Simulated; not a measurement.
**Ag: strain energy, fitted**

Ag, Fm-3m, a = 4.054 Å. The program: PBEsol, PAW, 420 eV, Γ-centred 18×18×14 mesh on 2 atoms, Gaussian smearing 0.10 eV; no spin polarisation. Series: equal strain along all axes, cell held, atoms fixed by symmetry; x is the strain in per cent. y is the free energy over the unstrained cell, V0 = 16.662 Å³/atom.

| x (%) | y (meV/atom) |
| --- | --- |
| -4.5 | ? |
| -3.0 | 57.21 |
| -1.5 | 13.18 |
| 0.0 | 0.00 |
| 1.5 | 11.85 |
| 3.0 | 43.88 |
| 4.5 | 92.01 |

**Question.** Fit y = c2 x² + c3 x³ to the other rows, turn c2 into a modulus, and predict the missing energy.

**Answer.** Least squares on the rows shown. y = 5.6231 x² − 0.24080 x³. In eV per unit strain² c2 is 56.23; the stiffness is B for this strain (E = 9/2 B V0 ε², shape held): 2 × 56.23 × 160.2 / (9 × 16.662) = 120 GPa. At x = -4.5 the fit asked for gives 135.81 meV/atom. The run gave 138.98 meV/atom, so the fit is 3.17 meV/atom too low, 2.3 % of the span of the series, against an rms of 0.17 meV/atom on the fitted rows. The row lies outside the fitted range. With a term in x⁴ added, a fit to the same known rows predicts 136.96 meV/atom, which recovers part of the miss; the known rows don't hold the rest.

Timing: 7 of the runs behind this (PBEsol single point; inputs of 2 atoms) took 6.1 to 15 s of wall time each (median 11 s), on one thread of Intel Xeon 6975P-C (Granite Rapids) or Intel Xeon Platinum 8488C (Sapphire Rapids). The hosts were shared with other jobs. The program was a development build.
